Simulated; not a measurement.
**Gradients around a point defect in BP with a B vacancy**

Defect: a B vacancy, cell charge -3, 53 atoms; a supercell of BP (zinc blende type, F-43m) built from a computed structure from the Materials Project (it need not be an observed phase), with the ions relaxed around the defect (PBE).

Space group F-43m (No. 216); a = 13.5964 Å.

| site | Wyckoff | site symmetry | x | y | z |
| --- | --- | --- | --- | --- | --- |
| B1 | 48h | ..m | 0.1657 | 0.0025 | 0.1657 |
| B4 | 16e | .3m | 0.3337 | 0.8337 | 0.1663 |
| B8 | 16e | .3m | 0.6670 | 0.6670 | 0.3330 |
| B14 | 24f | 2.mm | 0.5000 | 0.6672 | 0.5000 |
| P27 | 4d | -43m | 0.2500 | 0.7500 | 0.2500 |
| P28 | 48h | ..m | 0.4167 | 0.7514 | 0.4167 |
| P31 | 16e | .3m | 0.5835 | 0.5835 | 0.4165 |
| P35 | 16e | .3m | 0.9211 | 0.4211 | 0.5789 |
| P41 | 24g | 2.mm | 0.7500 | 0.4180 | 0.7500 |

One atom of each set is listed; the run and its k-mesh use a cell of 53 atoms with edges of 9.61, 9.61, 9.61 Å.

The vacancy sits at fractional position (0.0000, 0.0000, 0.0000).

All values are calculated (DFT, PBE, plane waves and PAW, scalar-relativistic, 420 eV cutoff, Γ-centred 3×3×3 k-points, Fermi–Dirac smearing 0.01 eV, cell charge -3), not measured.

C_Q = eQV_zz/h, which is 24.18 MHz for Q = 1 b and V_zz = 10²¹ V/m²; η = (V_xx − V_yy)/V_zz.

Moments used: Q(11B) = 40.59 mb. A dash for C_Q marks nuclei without such a moment.

Question: List the sites by distance from the defect with their parameters.

Answer: The run is not spin-polarised.

```csv
site,atoms alike,distance (Å),V_zz (10²¹ V/m²),η,C_Q (MHz)
P35,4,1.86,-7.61,0.00,–
B1,12,3.19,-0.48,0.49,-0.473
P28,12,3.74,0.96,0.74,–
B14,6,4.53,0.078,0.84,0.077
P41,6,4.93,1.32,0.45,–
B8,4,5.55,0.12,0.00,0.119
B4,4,5.55,0.10,0.00,0.101
P31,4,5.89,-0.33,0.00,–
P27,1,5.89,0.00,–,–
```

In the pure host every site is cubic and has no gradient, so all of these come from the defect and its images.

The defect repeats with the cell of 53 atoms, so it feels its images. P41, B8, B4, P31 and P27 lie about as near to a second image as to the first, so V_zz and η there (zeros too) aren't those beside a lone defect. The gap on the mesh is only 0.18 eV, so the electronic state itself may be unsound. A uniform background compensates the cell's charge. With a gap of 0.2 eV on this mesh, small gradients can still move by 0.1 × 10²¹ V/m² or more as the k-mesh gets denser.

Time and hardware: the run behind this (53 atoms in its input) needed 2.8 min of wall time on one thread of Arm Neoverse V2. Launch command: `dft run input.yaml --threads 1 --pin off --max-ram 3072MiB --backend cpu --events-out ev --progress --plain --runs-dir out`. The machine was shared, so the time is rough. The program was a development build.
